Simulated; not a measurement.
Response of InSb to small distortions

```
CELL_PARAMETERS angstrom
0.00000 3.23910 3.23910
3.23910 0.00000 3.23910
3.23910 3.23910 0.00000
ATOMIC_POSITIONS crystal
In 0.00000 0.00000 0.00000
Sb 0.75000 0.75000 0.75000
```

Atoms are numbered in the order listed.

The conventional cell has a = 6.478 Å, b = 6.478 Å, c = 6.478 Å, α = 90.00°, β = 90.00°, γ = 90.00°. Around In (atom 1) lie 4 Sb at 2.81 Å. Sb (atom 2) is surrounded by 4 In at 2.81 Å.

The cell is COD entry 9008853, as deposited and not checked against the literature; nothing was relaxed.

Spin–orbit coupling is left out, though it moves levels of the heavy atoms by tenths of an eV or more.

Theory: DFT, LDA, all-electron PAW with datasets made for the crystal, scalar-relativistic.

Sampling and basis: a Γ-centred 10×10×10 k mesh, Fermi–Dirac smearing of 0.03 eV, cutoff 240 eV (chosen by the program for this cell), no spin polarisation.

The unchanged cell is at -0.58 GPa.

In a metal, stresses and small energies carry noise from the k mesh.

x, y and z are the Cartesian axes of the cell as listed; fractional coordinates follow a strain, and an engineering shear is twice the off-diagonal strain component.

Q: One change gave: energy change +2 meV/atom; stress change (xx, yy, zz, yz, xz, xy) 0.02, 0.02, 0.02, 0.48, 0.48, 0.48 GPa, compression positive; change of the force on Sb2 (-0.077, -0.077, -0.077) eV/Å. Which change was it?
A. equal xy, yz and zx engineering shear strains of -2 %
B. equal xy, yz and zx engineering shear strains of +1 %
C. equal xy, yz and zx engineering shear strains of -1 %
D. equal xy, yz and zx engineering shear strains of +3 %
E. equal xy, yz and zx engineering shear strains of +2 %
F. equal xy, yz and zx engineering shear strains of -3 %

A: C. For equal xy, yz and zx engineering shear strains of -3 %: energy change +14 meV/atom; stress change (xx, yy, zz, yz, xz, xy) 0.20, 0.20, 0.20, 1.54, 1.54, 1.54 GPa, compression positive; change of the force on Sb2 (-0.257, -0.257, -0.257) eV/Å. For equal xy, yz and zx engineering shear strains of +2 %: energy change +6 meV/atom; stress change (xx, yy, zz, yz, xz, xy) 0.08, 0.08, 0.08, -0.90, -0.90, -0.90 GPa, compression positive; change of the force on Sb2 (0.129, 0.129, 0.129) eV/Å. For equal xy, yz and zx engineering shear strains of -2 %: energy change +6 meV/atom; stress change (xx, yy, zz, yz, xz, xy) 0.09, 0.09, 0.09, 1.00, 1.00, 1.00 GPa, compression positive; change of the force on Sb2 (-0.162, -0.162, -0.162) eV/Å. For equal xy, yz and zx engineering shear strains of +1 %: energy change +1 meV/atom; stress change (xx, yy, zz, yz, xz, xy) 0.02, 0.02, 0.02, -0.46, -0.46, -0.46 GPa, compression positive; change of the force on Sb2 (0.068, 0.068, 0.068) eV/Å. For equal xy, yz and zx engineering shear strains of +3 %: energy change +13 meV/atom; stress change (xx, yy, zz, yz, xz, xy) 0.19, 0.19, 0.19, -1.31, -1.31, -1.31 GPa, compression positive; change of the force on Sb2 (0.182, 0.182, 0.182) eV/Å.

Cost: 7 timed runs behind this (inputs of 2 atoms) needed 17 to 23 s of wall time each (median 18 s), on one thread of Arm Neoverse V1 or Arm Neoverse V2. Launch command: `dft run input.yaml --threads 1 --pin off --max-ram 3072MiB --backend cpu --events-out ev --progress --plain --runs-dir out`. The hosts were shared, so the times are rough. The program was a development build.
